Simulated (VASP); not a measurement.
Here is a VASP 6.6.1 calculation.

Contents of INCAR:

```
SYSTEM = Cu3Pd
ALGO = Normal
EDIFF = 1E-7
ENCUT = 520
GGA = PS
ISIF = 2
ISMEAR = -1
LASPH = .True.
LCHARG = .True.
LELF = .True.
LREAL = .False.
LVHAR = .True.
LWAVE = .False.
NBANDS = 30
NELM = 80
PREC = Accurate
SIGMA = 0.05
```

The input KPOINTS:

```
k-points
0
Gamma
  7 7 7
  0 0 0
```

POSCAR

```
Cu3Pd
1.0
    3.6900000000      0.0000000000      0.0000000000
    0.0000000000      3.6900000000      0.0000000000
    0.0000000000      0.0000000000      3.6900000000
Pd Cu
1 3
Direct
    0.0000000000      0.0000000000      0.0000000000
    0.5000000000      0.5000000000      0.0000000000
    0.5000000000      0.0000000000      0.5000000000
    0.0000000000      0.5000000000      0.5000000000
```

Potentials or basis: VASP PAW PBE potentials, release 64 (Pd, Cu).

Launch:

```console
$ cat potpaw_PBE.64/Pd/POTCAR potpaw_PBE.64/Cu/POTCAR > POTCAR
$ mpirun -np 1 vasp_std > vasp.out
```

Task: Estimate the pressure.

Result: -4.2 GPa.

Task: Estimate the band gap on the k mesh.

Result: None (metal or under the smearing width).

Caveat: the PAW data sets were made with another functional, which shifts forces and pressure a little.

Cost: the PBEsol single point behind this (4 atoms in its input) took 33 s of wall time on one MPI rank of Intel Xeon Platinum 8259CL (Skylake/Cascade Lake). The host was shared, so the time is rough.
